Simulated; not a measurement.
# TiS$_{2}$ as a host for Li

The calculation used DFT PBE+D3(BJ), scalar-relativistic, plane waves, PAW.

Cutoff 420 eV; k points 12×12×6 on the computed 3-atom cell (Γ-centred); Gaussian smearing, width 0.10 eV; no spin polarisation for the host; each changed cell takes a mesh and smearing chosen by its own gap and starts from the host's moments or customary ones, or runs without spin. Cells and atoms are relaxed to the nearest stationary point that keeps the symmetry of their start (forces under 0.02 to 0.04 eV/Å, stress under 0.1 to 0.2 GPa); energies are at zero smearing, without zero-point or thermal terms.

Relaxed host (gap on the mesh 0 eV):

```xyz
3
Lattice="3.3589 0.0000 0.0000 -1.6795 2.9089 0.0000 0.0000 0.0000 5.5237" Properties=species:S:1:pos:R:3 pbc="T T T"
Ti    0.0000    0.0000    0.0000
S     0.0000    1.9393    1.4293
S     1.6795    0.9696    4.0943
```

Cases: (1) 1 Li in a 1×1×1 repeat of the cell, at (0.000 0.000 0.500) in fractions of that repeat, 2.35 Å from the nearest atom of the relaxed host; (2) 1 Li in a 2×2×1 repeat of the cell, at (0.000 0.000 0.500) in fractions of that repeat, 2.35 Å from the nearest atom of the relaxed host.

The table gives the energy per Li taken from Li metal (negative: uptake is favourable), the mean voltage, the swelling and the final surroundings.

| case | formula | energy per Li (eV) | mean voltage (V) | ΔV (%) | principal strains (%) | nearest host atoms of the first Li | gap (eV) |
| --- | --- | --- | --- | --- | --- | --- | --- |
| 1 | LiTiS2 | -2.16 | 2.16 | +10.8 | +9.7 +0.5 +0.5 | 6 (S) from 2.49 Å | 0 |
| 2 | LiTi4S8 | -2.31 | 2.31 | +6.2 | +6.2 0.0 0.0 | 6 (S) from 2.45 Å | 0 |

Each ion keeps what symmetry its start has, so a lower place off a symmetric site can be missed, above all for H.

Voltages count 1 electron per Li and hold for the ions inside the host, not for its break-up into other phases.

Relaxed structure of case 2, the lowest per ion:

```cif
data_structure
_symmetry_space_group_name_H-M 'P 1'
_symmetry_Int_Tables_number 1
_cell_length_a 6.7205
_cell_length_b 6.7205
_cell_length_c 5.8640
_cell_angle_alpha 90.000
_cell_angle_beta 90.000
_cell_angle_gamma 120.000
_cell_volume 229.37
loop_
_atom_site_label
_atom_site_type_symbol
_atom_site_fract_x
_atom_site_fract_y
_atom_site_fract_z
_atom_site_occupancy
Ti1 Ti 0.00000 0.00000 0.00000 1
Ti2 Ti 0.00000 0.50000 0.00000 1
Ti3 Ti 0.50000 0.00000 0.00000 1
Ti4 Ti 0.50000 0.50000 0.00000 1
S1 S 0.16778 0.33556 0.24685 1
S2 S 0.16778 0.83222 0.24685 1
S3 S 0.66667 0.33333 0.24449 1
S4 S 0.66444 0.83222 0.24685 1
S5 S 0.33556 0.16778 0.75315 1
S6 S 0.33333 0.66667 0.75551 1
S7 S 0.83222 0.16778 0.75315 1
S8 S 0.83222 0.66444 0.75315 1
Li1 Li 0.00000 0.00000 0.50000 1
```

Spin polarisation was left out, and a magnetic state may lie lower.

Cost: 3 runs of about 1.4 core-minutes in all, on Intel Xeon 6975P-C (Granite Rapids) (shared hosts).